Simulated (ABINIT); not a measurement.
NbC (Niobocarbide): equation of state with BP86+D3

The system is NbC (Niobocarbide).

```xyz
2
Lattice="0.0000 2.2346 2.2346 2.2346 0.0000 2.2346 2.2346 2.2346 0.0000" Properties=species:S:1:pos:R:3 pbc="T T T"
Nb    0.0000    0.0000    0.0000
C     2.2346    2.2346    2.2346
```

```
Program                                         : ABINIT 10.8.3 (patched build)
Task                                            : equation of state
Functional                                      : BP86
Dispersion                                      : D3
Potentials or basis                             : JTH PAW PBE v2.0
Cutoff                                          : 544 eV
k mesh                                          : 10 × 10 × 10
Occupations                                     : fermi-dirac, width 0.05 eV
Spin                                            : no spin polarisation
Fine-grid cutoff                                : 1088.46 eV
Exchange and correlation inside the PAW spheres : full angular mesh (pawxcdev 0, this build's default; the released program takes 1)
```

```json
{
 "Equilibrium volume": "10.96 Å³/atom",
 "Bulk modulus": "318 GPa",
 "Pressure derivative of the bulk modulus": "4.3"
}
```

Energy against volume, from the lowest point:
| volume (Å³/atom) | energy (meV/atom) |
| --- | --- |
| 10.488 | 21.45 |
| 10.711 | 5.60 |
| 10.934 | 0.00 |
| 11.158 | 3.54 |
| 11.381 | 15.14 |
| 11.604 | 34.23 |
| 11.827 | 59.89 |

Wall time 85 s on 1 thread of Arm Neoverse V2, with other jobs on the host, peak memory 0.14 GiB.

Caveat: pressures at fixed basis lie under the slope of the energies; the PAW data sets were made with another functional, which shifts forces and pressure a little.
